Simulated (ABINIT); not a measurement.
Wanted: the native input for an ABINIT 10.8.3 (patched build) run.

```
Task                                            : equation of state
Functional                                      : BP86
Potentials or basis                             : JTH PAW PBE v2.0
Cutoff                                          : 544 eV
k mesh                                          : 10 × 10 × 10
Occupations                                     : fermi-dirac, width 0.05 eV
Spin                                            : no spin polarisation
Fine-grid cutoff                                : 1088.46 eV
Exchange and correlation inside the PAW spheres : full angular mesh (pawxcdev 0, this build's default; the released program takes 1)
```

Crystal: NbC (Niobocarbide).

```xyz
2
Lattice="0.0000 2.2346 2.2346 2.2346 0.0000 2.2346 2.2346 2.2346 0.0000" Properties=species:S:1:pos:R:3 pbc="T T T"
Nb    0.0000    0.0000    0.0000
C     2.2346    2.2346    2.2346
```

One way to write it, as run:

run.abi

```
# Datasets: one volume each
ndtset 7
getwfk -1
scalecart1 3*0.9795861087
scalecart2 3*0.9864848297
scalecart3 3*0.9932883884
scalecart4 3*1.0000000000
scalecart5 3*1.0066227096
scalecart6 3*1.0131594038
scalecart7 3*1.0196128224

# Pseudopotentials
pp_dirpath "./"
pseudos "Nb.GGA_PBE-JTH.xml, C.GGA_PBE-JTH.xml"

# Structure
acell 3.1601309158 3.1601309158 3.1601309158 Angstrom
rprim
     0.0000000000     0.7071067812     0.7071067812
     0.7071067812     0.0000000000     0.7071067812
     0.7071067812     0.7071067812     0.0000000000
ntypat 2
znucl 41 6
natom 2
typat 1 2
xred
     0.0000000000     0.0000000000     0.0000000000
     0.5000000000     0.5000000000     0.5000000000

# Plane-wave basis
ecut 544.227725 eV
pawecutdg 40.0

# k points
kptopt 1
ngkpt 10 10 10
nshiftk 1
shiftk 0.0 0.0 0.0

# Exchange and correlation
ixc -106132

# Bands and occupations
nband 13
occopt 3
tsmear 0.05 eV

# SCF cycle
nstep 100
tolvrs 1.0e-9

# Output
iomode 3
prtwf 1
prtden 0
prteig 0
prtebands 0
enunit 2
```

Potentials or basis: JTH PAW PBE v2.0.

Run with:

```console
$ abinit run.abi > log 2>&1
```

It gave:

```yaml
Equilibrium_volume: 11.33 Å³/atom
Bulk_modulus: 294 GPa
Pressure_derivative_of_the_bulk_modulus: 4.3
```

Caveat: pressures at fixed basis lie under the slope of the energies; the PAW data sets were made with another functional, which shifts forces and pressure a little.

Run time: 83 s on 1 thread of Arm Neoverse V2, with other jobs on the host, peak memory 0.14 GiB.
